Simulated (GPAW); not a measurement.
Runs of GPAW 26.7.0 on CdS (Greenockite). The structure is hexagonal, space group P6_3mc (No. 186). Conventional cell: a = 4.150 Å, b = 4.150 Å, c = 6.737 Å, α = 90.00°, β = 90.00°, γ = 120.00°. Cd (site symmetry 3m) has 4 S at 2.53 to 2.54 Å as nearest neighbours. Around S (site symmetry 3m) lie 4 Cd at 2.53 to 2.54 Å. 

```tsv
task	level	potentials or basis	spin	cell	k mesh	cutoff (eV)	maxiter	optimizer	fmax	max steps	band path	other keys	mesh quality	gap on the mesh (eV)	pressure (GPa)	largest force (eV/Å)
relaxation of cell and atoms	BP86+D3	PAW data sets generated in the run's folder for this functional, pw	off	relaxed	5 × 5 × 3	600	150	FIRE	0.02 eV/Å	40	-	-	not flagged	1.18	0.0	0.01
single point	PBE	GPAW PAW data sets (gpaw-data 1.2.1), pw	off	as given	7 × 7 × 4	600	150	-	-	-	-	-	not flagged	1.18	(a)	0.07
single point	PBE	GPAW PAW data sets (gpaw-data 1.2.1), pw	off	as given	4 × 4 × 2	600	75	-	-	-	-	several, not listed	coarse	1.17	1.9	0.05
band structure	optPBE-vdW	GPAW PAW data sets (gpaw-data 1.2.1), pw	SOC, no magnetisation	as given	5 × 5 × 3	600	150	-	-	-	GMKGALHA,LM,KH	-	not flagged	1.19	-	0.06
single point	PBE	GPAW PAW data sets (gpaw-data 1.2.1), pw	off	as given	5 × 5 × 3	700	50	-	-	-	-	several, not listed	not flagged	1.17	1.9	0.06
```

Alike in all rows: smearing fermi-dirac 0.05 eV.

**Question.** Estimate the missing entries.

**Answer.** (a) 1.8.

Caveats: some runs use coarse meshes; the real-space grid changes only in steps as the cell moves (some runs); spin-orbit coupling was added after a scalar SCF, so levels and gaps hold it while energy, forces, pressure and moments don't (some runs); this program's spin-orbit splittings come out too wide for heavy elements (some runs); the PAW data sets were made with another functional, which shifts forces and pressure a little (some runs).

A k mesh can miss the band edges, and rows without SOC leave out spin-orbit coupling on Cd.

Wall times with 4 atoms in the input: PBE single point (3 runs), 15 to 54 s each; optPBE-vdW band structure with spin-orbit coupling, 2.1 min; BP86+D3 cell relaxation, 5.2 min. They ran on one thread of Arm Neoverse V1 or Arm Neoverse V2. Each time covers all that its run computed. The hosts were shared with other jobs, which can slow a run.
